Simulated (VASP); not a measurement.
Runs of VASP 6.6.1 on P2W. All rows change the cell; the cell of one of them follows. It takes space group Cmc2_1 (No. 36, orthorhombic). Conventional cell: a = 3.126 Å, b = 11.000 Å, c = 4.910 Å, α = 90.00°, β = 90.00°, γ = 90.00°. P (site symmetry m) is surrounded by 1 P at 2.13 Å and 2 W at 2.27 Å. P (site symmetry m) has 1 P at 2.13 Å and 1 W at 2.37 Å as nearest neighbours. Around W (site symmetry m) lie 5 P at 2.27 to 2.52 Å. 

| cell | gap on the mesh (eV) | pressure (GPa) | largest force (eV/Å) |
| --- | --- | --- | --- |
| shift of W5 along [0 0 1], its symmetry partners moved alike: +0.261 Å in the relaxed cell; volume per atom at fixed shape 14.0700 | none | 19.8 | 4.94 |
| shift of W5 along [0 0 1], its symmetry partners moved alike: -0.209 Å in the relaxed cell; volume per atom at fixed shape 16.1560 | none | -11.1 | 2.39 |
| shift of W5 along [0 0 1], its symmetry partners moved alike: -0.104 Å in the relaxed cell; volume per atom at fixed shape 15.3210 | none | -4.6 | (b) |
| shift of W5 along [0 0 1], its symmetry partners moved alike: -0.052 Å in the relaxed cell; volume per atom at fixed shape 14.0700 | none | 13.4 | (a) |

Alike in all rows: task single point; level PBE; potentials or basis VASP PAW PBE potentials, release 64 (P, W_sv); no spin polarisation; k mesh 6 × 6 × 4; cutoff (eV) 520; smearing gaussian 0.15 eV.

Question: Estimate the missing entries.

Answer: (a) 0.90; (b) 1.42.

Caveats: forces of over 1 eV/Å show positions far from the minimum, so gaps and moduli don't describe the material at rest (some runs); so large a pressure means that the cell lies far from this level's equilibrium, or that cutoff or potentials fall short (some runs).

A k mesh can miss the band edges, and the runs leave out spin-orbit coupling on W.

A gap of «none» marks a metal or a gap under the smearing width.

Run times: 4 timed runs behind this (PBE single point; inputs of 6 atoms) needed 2.7 to 3.8 min of wall time each, on one MPI rank of AMD EPYC 7R43 (Zen 3). Launch command: `mpirun -np 1 vasp_std > vasp.out`. The hosts were shared with other jobs, which can slow a run.
